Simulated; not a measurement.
The system is HfNi.

```
Hf Ni
1.0
     1.60093   -4.91694    0.00000
     1.60093    4.91694    0.00000
     0.00000    0.00000    4.03489
Hf Ni
2 2
Direct
  0.13720 0.84467 0.24834
  0.86800 0.15110 0.75160
  0.42822 0.59885 0.25737
  0.57200 0.40901 0.74345
```

The cell comes from a database or a generator and needn't be the stable form of this composition.

The cell isn't the ideal one: atoms moved at random, drawn with an rms of 0.05 Å.

Below is the output of the program for this cell. Logs are shortened: lines on timing, memory, paths and dates and some standing lists are left out, and cuts for length are marked.

```text
Warning: RAYON_NUM_THREADS=2 ignored (pool sized by the plan → 2); use --threads N
Engine: dft, aarch64-unknown-linux-gnu
Pseudopotentials: kind: paw
Pseudopotential: Hf, paw, valence charge 26, recommended cutoff 420 eV (normal), Hf.paw
Pseudopotential: Ni, paw, valence charge 18, recommended cutoff 420 eV (normal), Ni.paw
Functional definition: PBE
  parameter kappa = 0.804
  parameter beta = 0.06672455060314922
  exchange = pbe_x(kappa = kappa, mu = beta*pi^2/3)
  correlation = pbe_c(beta = beta)
Crystal: 4 atoms, lattice volume = 63.523 Å³
Basis set: ecut = 420 eV, 1257 PW (Γ), exchange–correlation on 72×72×54 points (8 copies of the dense FFT grid, shifted against one another)
Bands: 54, of which v1, the nominal top of the filled ones, is band 44 counted from 1 (43 counted from 0)
Symmetry: 1 space group operations
Space group: P1 (ITA 1), of the structure as read, at distance tolerance 4.0e-5 Å
Magnetic group: BNS 1.1 (UNI 1), of the structure as read, at distance tolerance 4.0e-5 Å
k-points: 284 of 567 (time reversal used)
Non-local potential: Hf, projectors of the file, l = 0: 3, l = 1: 2, l = 2: 2, l = 3: 3
Non-local potential: Ni, projectors of the file, l = 0: 3, l = 1: 2, l = 2: 3, l = 3: 1
PAW form: soft (Blöchl's): semilocal exchange-correlation on the pseudo side does not see the compensation charge
[... 39 lines left out ...]
  E_band       = -405.346845
  E_kinetic    = 1417.333508
  E_local      = -16827.258833  (includes V_loc(G=0)·N_el)
  E_nonlocal   = -1223.495290
  E_hartree    = 7592.189196
  E_xc         = -772.664060
  E_vxc        = -754.874604  (∫ρ·V_xc dr)
  E_paw        = -17111.963742  (= ΣΔE_a)
  E_vpaw       = 1798.592123  (= ΣTr[D̂ρ^β])
  E_aug_tail   = 0.000996  (compensation charges beyond the density's cutoff)
  E_ewald      = -16198.255024
  E_smearing   = -0.022071  (= −TS)
  E_closure    = -0.000000  (closes the sum)
  Σ components = -43124.135321   (vs F -43124.135321, Δ=0.00e0)
--- Forces (eV/Å), atoms counted from 1 ---
  atom   1  Hf     0.14827729     0.56218548    -0.02186567
  atom   2  Hf    -0.11245158    -0.17239018     0.05539067
  atom   3  Ni    -0.19442779    -0.19735664    -0.30197940
  atom   4  Ni     0.15860184    -0.19246351     0.26844859
  max |Σ_I F_I| component: 2.48e-5 eV/Å
--- Stress (GPa, compression-positive) ---
        5.268853      -0.814705      -0.040865
       -0.814705       3.551609      -0.124440
       -0.040865      -0.124440       5.197492
  P = ⅓ Tr σ = 4.6727 GPa (46.727 kbar)
--- Band table (eV; the first three rows and the last of 568) ---
  k-point 0 ↑: bands = ["-83.1693", "-83.1408", "-43.6186", "-43.5655", "-43.5577", "-43.5226", "-43.5101", "-43.4914", "-41.4898", "-41.4443", "-10.2981", "-10.2741", "-10.0534", "-10.0139", "-9.9942", "-9.9328", "8.5372", "8.5416", "8.5642", "8.5647", "8.5697", "8.5714", "8.5784", "8.5802", "8.5865", "8.6054", "8.6074", "8.6083", "8.6100", "8.6183", "12.1541", "16.0819", "16.2272", "16.8311", "16.9067", "17.6099", "18.1389", "18.1555", "18.2764", "18.4151", "18.6257", "18.7555", "19.8583", "20.7822", "21.1333", "21.7908", "22.6696", "23.1701", "23.3295", "24.2789", "24.8897", "24.9758", "25.5752", "26.9633"]
  k-point 1 ↑: bands = ["-83.1692", "-83.1409", "-43.6185", "-43.5713", "-43.5531", "-43.5224", "-43.5101", "-43.4914", "-41.4884", "-41.4444", "-10.2867", "-10.2754", "-10.0693", "-10.0109", "-10.0048", "-9.9364", "8.5372", "8.5399", "8.5636", "8.5648", "8.5697", "8.5716", "8.5793", "8.5800", "8.5856", "8.6053", "8.6079", "8.6086", "8.6103", "8.6184", "12.4138", "16.1078", "16.1981", "16.9924", "17.1234", "17.6804", "17.9967", "18.0974", "18.3403", "18.4631", "18.5212", "18.6123", "20.1651", "20.3260", "21.0471", "21.5977", "22.5166", "22.6805", "23.1089", "24.7828", "24.8708", "25.1464", "25.3665", "27.3699"]
  k-point 2 ↑: bands = ["-83.1691", "-83.1410", "-43.6180", "-43.5796", "-43.5477", "-43.5219", "-43.5102", "-43.4915", "-41.4849", "-41.4449", "-10.2755", "-10.2593", "-10.1033", "-10.0352", "-10.0029", "-9.9458", "8.5360", "8.5377", "8.5630", "8.5642", "8.5689", "8.5729", "8.5799", "8.5809", "8.5833", "8.6049", "8.6078", "8.6102", "8.6114", "8.6190", "13.1551", "16.0703", "16.1969", "17.1425", "17.5984", "17.6598", "17.8731", "17.9690", "18.3551", "18.5218", "18.5895", "18.7023", "19.2464", "20.5703", "20.9422", "21.1030", "21.9676", "22.4977", "22.7673", "24.2924", "25.1163", "25.4280", "25.6530", "27.5666"]
  k-point 283 ↓: bands = ["-83.1690", "-83.1407", "-43.6176", "-43.5711", "-43.5527", "-43.5242", "-43.5141", "-43.4961", "-41.4703", "-41.4331", "-10.3319", "-10.3032", "-10.1997", "-10.1230", "-10.0967", "-10.0175", "8.5382", "8.5532", "8.5563", "8.5639", "8.5688", "8.5708", "8.5781", "8.5801", "8.5945", "8.6006", "8.6055", "8.6092", "8.6121", "8.6178", "14.7977", "16.4178", "17.0029", "17.1982", "17.3083", "17.3722", "17.7588", "17.9817", "18.2325", "18.4712", "18.5885", "18.6633", "19.4077", "20.2017", "20.2986", "21.2011", "21.5869", "22.5157", "23.7154", "23.9748", "24.8060", "25.5702", "26.6512", "28.3295"]
```

Problem. Write the input and the command behind it.

Solution. Single point with PBE, collinear spin, ferromagnetic start. The files as run (others can give the same):

input.yaml
```yaml
crystal:
  lattice:
    - [1.60093006, -4.91694006, 0.0]
    - [1.60093006, 4.91694006, 0.0]
    - [0.0, 0.0, 4.03489344]
  atoms:
    - { symbol: Hf, position: [0.137202, 0.844673, 0.248343] }
    - { symbol: Hf, position: [0.868003, 0.151101, 0.751604] }
    - { symbol: Ni, position: [0.428218, 0.598848, 0.257366], spin: 1.0 }
    - { symbol: Ni, position: [0.571995, 0.409013, 0.743449], spin: 1.0 }
hamiltonian:
  xc: pbe
  pseudopotentials: { kind: paw }
magnetization:
  spin_polarized: true
kpoints:
  mp_grid: { grid: [9, 9, 7] }
scf:
  occupations: { method: fermi_dirac, width: 0.05 }
output:
  forces: true
  stress: true
  eigenvalues: true
  write_density: true
  write_potential: true
  elf: true
  volumetric_format: npy
```

Potentials or basis: built-in PAW.
The run is started by
```sh
$ dft run input.yaml --threads 2 --pin off --max-ram 5120MiB --backend cpu --events-out ev --progress --plain --runs-dir out
```

Caveat: the starting moments weren't kept.

The PBE single point behind this (4 atoms in its input) took 3.9 min of wall time on 2 threads of Arm Neoverse V1, with a peak memory of 1.4 GiB. The host was shared with other jobs. The program was a development build.
